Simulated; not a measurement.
Crystal: CaSi3Ir.

```
Ir Ca Si
1.0
    -2.09450    2.09450    4.94328
     2.09450   -2.09450    4.94328
     2.09450    2.09450   -4.94328
Ir Ca Si
1 1 3
Direct
  0.64712 0.64712 0.00000
  0.99997 0.99997 0.00000
  0.75904 0.25904 0.50000
  0.25904 0.75904 0.50000
  0.40895 0.40895 0.00000
```

The cell is a database's computed one.

Base run:

```yaml
Program: an electronic-structure code
Functional: RPBE
Potentials_or_basis: built-in PAW
Cutoff: "420 eV (not typed: the program's choice for these potentials)"
k_mesh: 7 × 7 × 7
Occupations: fermi-dirac, width 0.05 eV
Spin: no spin polarisation
```

Its results: band gap on the k mesh none (metal or under the smearing width); pressure 3.9 GPa; largest force 0.134 eV/Å.

The run is repeated on the same cell with these changes: functional from RPBE to PBEsol. What comes out?

Band gap on the k mesh none (metal or under the smearing width); pressure -1.8 GPa; largest force 0.200 eV/Å.

PBEsol binds more tightly than RPBE, so the same cell stands under less pressure.

Caveats: spin-orbit coupling is left out, which moves the levels of the heavy elements; the PAW data sets come from PBE, with cores solved anew for the run's functional, which leaves a small shift of forces and pressure.

Wall-clock times with 5 atoms in the input: PBEsol band structure, 22 s; RPBE band structure, 22 s. They ran on 2 threads of Arm Neoverse V1. Launch command: `dft run input.yaml --threads 2 --pin off --max-ram 5632MiB --backend cpu --events-out ev --progress --plain --runs-dir out`. This isn't a like-for-like benchmark. The hosts were shared, and the program was a development build.
